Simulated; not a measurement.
Crystal: YSi.

```
CELL_PARAMETERS angstrom
2.14330 -5.28377 0.00000
2.14330 5.28377 0.00000
0.00000 0.00000 3.83365
ATOMIC_POSITIONS crystal
Y 0.85937 0.14063 0.25000
Y 0.14063 0.85937 0.75000
Si 0.57552 0.42448 0.25000
Si 0.42448 0.57552 0.75000
```

The cell is a database's computed one.

Base run:

```yaml
Program: an electronic-structure code
Functional: LDA
Potentials_or_basis: built-in PAW
Cutoff: 420 eV
Density_cutoff: 1680 eV
k_mesh: 7 × 7 × 7
Occupations: fermi-dirac, width 0.05 eV
Spin: no spin polarisation
Hubbard_terms: Y d U = 8 eV
```

Its results: band gap on the k mesh none (metal or under the smearing width); pressure 7.4 GPa; largest force 0.408 eV/Å.

Question: The run is repeated on the same cell with these changes: functional from LDA to PBEsol. What comes out?

Answer: Band gap on the k mesh none (metal or under the smearing width); pressure 9.6 GPa; largest force 0.393 eV/Å.

PBEsol binds less tightly than LDA, so the same cell stands under more pressure.

Caveats: U without spin polarisation on a metal has little footing; the PAW data sets come from PBE, with cores solved anew for the run's functional, which leaves a small shift of forces and pressure; the U is typed as a test and isn't derived for this compound.

Not every run made on this cell is shown here.

Wall time of the runs with 4 atoms in the input: LDA+U band structure, 22 s on 2 threads of Arm Neoverse N1; PBEsol+U band structure, 23 s on 2 threads of Intel Xeon at 2.5 GHz (Skylake/Cascade Lake). This isn't a like-for-like benchmark. The hosts were shared, and the program was a development build.
